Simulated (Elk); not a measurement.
# Nb (Im-3m) in Elk: equation of state

Aim: energy against volume of Nb in PBEsol, for its equilibrium volume and stiffness.

Everything below comes from runs of Elk 11.2.3 (patched build). Logs are shortened: lines on timing, memory, paths and dates and some standing lists are left out, and cuts for length are marked.

**Measured values to compare with.**

“Pressure effects on the electronic structure and superconductivity of (TaNb)0.67(HfZrTi)0.33 high entropy alloy”, 2019, arxiv:1910.08312 quotes, for a bulk crystal of Nb: bulk modulus 169 GPa.

The runs below are set against these values where they give the same quantity.

## Step 1: The crystal as given

Symmetry: Im-3m, No. 229, cubic system. Conventional cell: a = 3.328 Å, b = 3.328 Å, c = 3.328 Å, α = 90.00°, β = 90.00°, γ = 90.00°. Nb (site symmetry m-3m) has 8 Nb at 2.88 Å as nearest neighbours.

## Step 2: Equation of state, PBEsol, 17.32 Å³/atom (volume scaled by 0.94)

File elk.in:

```
tasks
  0

xctype
  22

rgkmax
  10.0

gmaxvr
  20.0

lmaxapw
  10

lmaxo
  8

nrmtscf
  1.5

nxlo
  2

lorbcnd
  .true.

nempty
  8

epspot
  1e-06

epsengy
  1e-05

maxscl
  120

stype
  3

swidth
  0.001837466

tforce
  .true.

sppath
  './'

avec
  -3.08022014557 3.08022014557 3.08022014557
  3.08022014557 -3.08022014557 3.08022014557
  3.08022014557 3.08022014557 -3.08022014557

atoms
  1
  'Nb.in'
  1
  0.0000000000 0.0000000000 0.0000000000   0.000 0.000 0.000

ngridk
  11 11 11
```

File Nb.in:

```
 'Nb'                                       : spsymb
 'niobium'                                  : spname
  -41.0000                                  : spzn
   169357.9704                              : spmass
  0.312348E-06    2.5500    48.5558    600    : rminsp, rmt, rmaxsp, nrmt
  15                                        : nstsp
   1   0   1   2.00000  T                   : nsp, lsp, ksp, occsp, spcore
   2   0   1   2.00000  T
   2   1   1   2.00000  T
   2   1   2   4.00000  T
   3   0   1   2.00000  T
   3   1   1   2.00000  T
   3   1   2   4.00000  T
   3   2   2   4.00000  T
   3   2   3   6.00000  T
   4   0   1   2.00000  F
   4   1   1   2.00000  F
   4   1   2   4.00000  F
   4   2   2   3.00000  F
   4   2   3   1.00000  F
   5   0   1   1.00000  F
   1                                        : apword
    0.1500   0  F                           : apwe0, apwdm, apwve
   0                                        : nlx
   6                                        : nlorb
   0   2                                    : lorbl, lorbord
    0.1500   0  F                           : lorbe0, lorbdm, lorbve
    0.1500   1  F
   1   2                                    : lorbl, lorbord
    0.1500   0  F                           : lorbe0, lorbdm, lorbve
    0.1500   1  F
   2   2                                    : lorbl, lorbord
    0.1500   0  F                           : lorbe0, lorbdm, lorbve
    0.1500   1  F
   0   2                                    : lorbl, lorbord
    0.1500   0  F                           : lorbe0, lorbdm, lorbve
   -2.1446   0  T
   1   2                                    : lorbl, lorbord
    0.1500   0  F                           : lorbe0, lorbdm, lorbve
   -1.2440   0  T
   2   2                                    : lorbl, lorbord
    0.1500   0  F                           : lorbe0, lorbdm, lorbve
   -0.1141   0  T
```

Potentials or basis: APW+lo converged.

Run with:

```sh
> OMP_NUM_THREADS=2 elk
```

INFO.OUT:

```text
┌─────────────────────────┐
│ Elk code version 11.2.3 │
└─────────────────────────┘

All units are atomic (Hartree, Bohr, etc.)

┌─────────────────────────────────────────────────┐
│ Ground-state run starting from atomic densities │
└─────────────────────────────────────────────────┘

Lattice vectors :
  -3.080220146       3.080220146       3.080220146
   3.080220146      -3.080220146       3.080220146
   3.080220146       3.080220146      -3.080220146

Reciprocal lattice vectors :
  0.3178257525E-16   1.019924715       1.019924715
   1.019924715      0.3178257525E-16   1.019924715
   1.019924715       1.019924715      0.3178257525E-16

Unit cell volume      :    116.8975105
Brillouin zone volume :    2.121946075

Muffin-tin inner radius fraction :   0.1000000000E-01

Nuclei treated as point charges

Species : 1 (Nb)
 parameters loaded from : Nb.in
 name : niobium
 nuclear charge    :   -41.00000000
 electronic charge :    41.00000000
 atomic mass :    169357.9704
 muffin-tin radius :    2.550000000
 number of radial points in muffin-tin :    897
 inner part over the whole radius :   0.9967617047E-02
 number on inner part of muffin-tin    :    644
 approximate nuclear radius :   0.8268951942E-04
 number of mesh points to nuclear radius :    330
 atomic positions (lattice), magnetic fields (Cartesian) :
  1 :   0.00000000  0.00000000  0.00000000    0.00000000  0.00000000  0.00000000

Total number of atoms per unit cell :    1
Total muffin-tin volume :    69.45590118
 ratio of muffin-tin to unit cell volume :   0.5941606533

Spin treatment :
 spin-unpolarised

Number of Bravais lattice symmetries :   48
Number of crystal symmetries         :   48
Crystal has inversion symmetry
Real symmetric eigensolver will be used

k-point grid :     11    11    11
k-point offset :    0.000000000       0.000000000       0.000000000
k-point set is reduced with full crystal symmetry group
Total number of k-points :       56

Muffin-tin radius times maximum |G+k| :    10.00000000
 using average radius
Maximum |G+k| for APW functions       :    3.921568627
Maximum (1/2)|G+k|²                   :    7.689350250
Maximum |G| for potential and density :    20.00000000
Constant for pseudocharge density :   13
 order of it for each species :   20
 order of it for pair densities of each species (exact exchange by exxq0 0: 22) :   19
Radial integration step length :    1

G-vector grid sizes :     35    35    35
Number of G-vectors :    15707

Maximum angular momentum used for
 APW functions            :   10
 outer part of muffin-tin :    8
 inner part of muffin-tin :    2

Total nuclear charge    :   -41.00000000
Total core charge       :    28.00000000
Total valence charge    :    13.00000000
Total excess charge     :    0.000000000
Total electronic charge :    41.00000000

Effective Wigner radius, rₛ :   0.8796520762

Number of empty states         :      8
Total number of valence states :     15
Total number of core states    :     28

Conduction state local-orbitals added automatically
Third-order local-orbitals added for an l without core states : F
Total number of local-orbitals :    115

Exchange-correlation functional :     22     0     0
 PBEsol, Phys. Rev. Lett. 100, 136406 (2008)
 gradient requirement :    1
 generalised gradient approximation (GGA)

Smearing type :    3
[... 16 lines left out ...]

Energies :
 Fermi                       :     0.27309568861733
 sum of occupied eigenvalues :     -2265.3242650281
 electron kinetic            :      3948.6705142533
 core electron kinetic       :      3869.5061613449
 Coulomb                     :     -7650.6690671553
 Coulomb potential           :     -6059.8261233086
 nuclear-nuclear             :     -496.51900996608
 electron-nuclear            :     -8260.5805092886
 Madelung                    :     -4620.7560055010
 xc potential                :     -154.16865597274
 exchange                    :     -114.40674535982
 correlation                 :     -2.4135617649147
 electron entropic           :    -0.36533645462419E-03
 total energy                :     -3818.8192253633

Density of states at Fermi energy :    32.01426687
 (states/Hartree/unit cell)

Estimated indirect band gap :   0.1234297554E-02
 from k-point 29 to k-point 28
Estimated direct band gap   :   0.1298718224E-01
 at k-point 3

Charges :
 core                        :    28.00000000
 valence                     :    13.00000000
 interstitial                :    1.867638831
 muffin-tins (core leakage)
  species : 1 (Nb)
   atom 1                    :    39.13236117     (  0.3688182737E-06)
 total in muffin-tins        :    39.13236117
 total calculated charge     :    41.00010772
 total charge                :    41.00000000
 error                       :   0.1077233643E-03

┌─────────────────┐
│ Loop number : 2 │
└─────────────────┘

Energies :
 Fermi                       :     0.27463242697382
 sum of occupied eigenvalues :     -2265.3139203258
 electron kinetic            :      3948.7032170871
 core electron kinetic       :      3869.4984005038
 Coulomb                     :     -7650.7216585945
 Coulomb potential           :     -6059.8041463927
 nuclear-nuclear             :     -496.51900996608
 electron-nuclear            :     -8260.7093572156
 Madelung                    :     -4620.8195853982
 xc potential                :     -154.21299102018
 exchange                    :     -114.40993755631
 correlation                 :     -2.4135675291530
 electron entropic           :    -0.36979502083650E-03
 total energy                :     -3818.8423163879

Density of states at Fermi energy :    32.50932053
 (states/Hartree/unit cell)

Estimated indirect band gap :   0.1039795099E-02
 from k-point 29 to k-point 28
Estimated direct band gap   :   0.1302682633E-01
 at k-point 3

Charges :
 core                        :    28.00000000
 valence                     :    13.00000000
 interstitial                :    1.865350090
 muffin-tins (core leakage)
  species : 1 (Nb)
   atom 1                    :    39.13464991     (  0.3663510348E-06)
 total in muffin-tins        :    39.13464991
 total calculated charge     :    41.00010789
 total charge                :    41.00000000
 error                       :   0.1078904040E-03

RMS change in Kohn-Sham potential (target) :   0.8805942525E-01 (  0.1000000000E-05)
Absolute change in total energy (target)   :   0.2309102469E-01 (  0.1000000000E-04)

[... 13 loops left out; their totals and residuals stand in TOTENERGY.OUT and RMSDVS.OUT ...]

┌──────────────────┐
│ Loop number : 16 │
└──────────────────┘

Energies :
 Fermi                       :     0.46155575484561
 sum of occupied eigenvalues :     -2260.0226090645
 electron kinetic            :      3951.6826112696
 core electron kinetic       :      3869.6838346720
 Coulomb                     :     -7653.0727908870
 Coulomb potential           :     -6058.0287550425
 nuclear-nuclear             :     -496.51900996608
 electron-nuclear            :     -8267.2768897626
 Madelung                    :     -4624.0584133657
 xc potential                :     -153.67646529158
 exchange                    :     -114.58131677420
 correlation                 :     -2.4136189016472
 electron entropic           :    -0.57853767985782E-03
 total energy                :     -3818.3856938309

Density of states at Fermi energy :    52.59660737
 (states/Hartree/unit cell)

Estimated indirect band gap :   0.3221674072E-03
 from k-point 19 to k-point 7
Estimated direct band gap   :   0.3967969036E-02
 at k-point 7

Charges :
 core                        :    28.00000000
 valence                     :    13.00000000
 interstitial                :    1.717331603
 muffin-tins (core leakage)
  species : 1 (Nb)
   atom 1                    :    39.28266840     (  0.2583077752E-06)
 total in muffin-tins        :    39.28266840
 total calculated charge     :    41.00011800
 total charge                :    41.00000000
 error                       :   0.1179985387E-03

RMS change in Kohn-Sham potential (target) :   0.3968700128E-08 (  0.1000000000E-05)
Absolute change in total energy (target)   :   0.4044675734E-05 (  0.1000000000E-04)

Convergence targets achieved

┌──────────────────┐
│ Loop number : 17 │
└──────────────────┘

Energies :
 Fermi                       :     0.46155575497110
 sum of occupied eigenvalues :     -2260.0226091846
 electron kinetic            :      3951.6826111662
 core electron kinetic       :      3869.6838345576
 Coulomb                     :     -7653.0727908979
 Coulomb potential           :     -6058.0287550347
 nuclear-nuclear             :     -496.51900996608
 electron-nuclear            :     -8267.2768897903
 Madelung                    :     -4624.0584133805
 xc potential                :     -153.67646531609
 exchange                    :     -114.58131677502
 correlation                 :     -2.4136189016476
 electron entropic           :    -0.57853767971598E-03
 total energy                :     -3818.3856939460

Density of states at Fermi energy :    52.59660735
 (states/Hartree/unit cell)

Estimated indirect band gap :   0.3221674868E-03
 from k-point 19 to k-point 7
Estimated direct band gap   :   0.3967969030E-02
 at k-point 7

Charges :
 core                        :    28.00000000
 valence                     :    13.00000000
 interstitial                :    1.717331605
 muffin-tins (core leakage)
  species : 1 (Nb)
   atom 1                    :    39.28266840     (  0.2583097007E-06)
 total in muffin-tins        :    39.28266840
 total calculated charge     :    41.00011800
 total charge                :    41.00000000
 error                       :   0.1179985364E-03

┌──────────────────────────────┐
│ Self-consistent loop stopped │
└──────────────────────────────┘

Wrote STATE.OUT

Warning : forces can be off the total's slope at a low rgkmax or by a GGA

Forces :
 species :    1 (Nb)
  atom :    1
   Hellmann-Feynman          :     0.00000000   -0.00000000    0.00000000
   IBS                       :     0.00000000    0.00000000   -0.00000000
   total force               :     0.00000000    0.00000000    0.00000000
   total magnitude           :     0.00000000
```

It took 14 s on 2 threads of Arm Neoverse V1, shared host; peak memory 0.09 GiB.

What came out:

```yaml
Free_energy: -103903.5680 eV
Band_gap_on_the_k_mesh: none (metal or under the smearing width)
Density_of_states_at_the_Fermi_level: 1.93 states/eV per cell
```

## Step 3: Equation of state, PBEsol, 17.69 Å³/atom (volume scaled by 0.96)

elk.in: that of step 2 with these lines changed.

```diff
@@ -52,5 +52,5 @@
 avec
-  -3.08022014557 3.08022014557 3.08022014557
-  3.08022014557 -3.08022014557 3.08022014557
-  3.08022014557 3.08022014557 -3.08022014557
+  -3.10191255137 3.10191255137 3.10191255137
+  3.10191255137 -3.10191255137 3.10191255137
+  3.10191255137 3.10191255137 -3.10191255137
```

Nb.in is that of step 2.

Potentials or basis: APW+lo converged.

Run with:

```sh
> OMP_NUM_THREADS=2 elk
```

Run time: 14 s. Hardware: 2 threads of Arm Neoverse V1, shared host; peak memory 0.09 GiB.

It converged, with:

```
Free energy                          : -103903.5701 eV
Band gap on the k mesh               : none (metal or under the smearing width)
Density of states at the Fermi level : 1.89 states/eV per cell
```

[end of part 1 of 2]
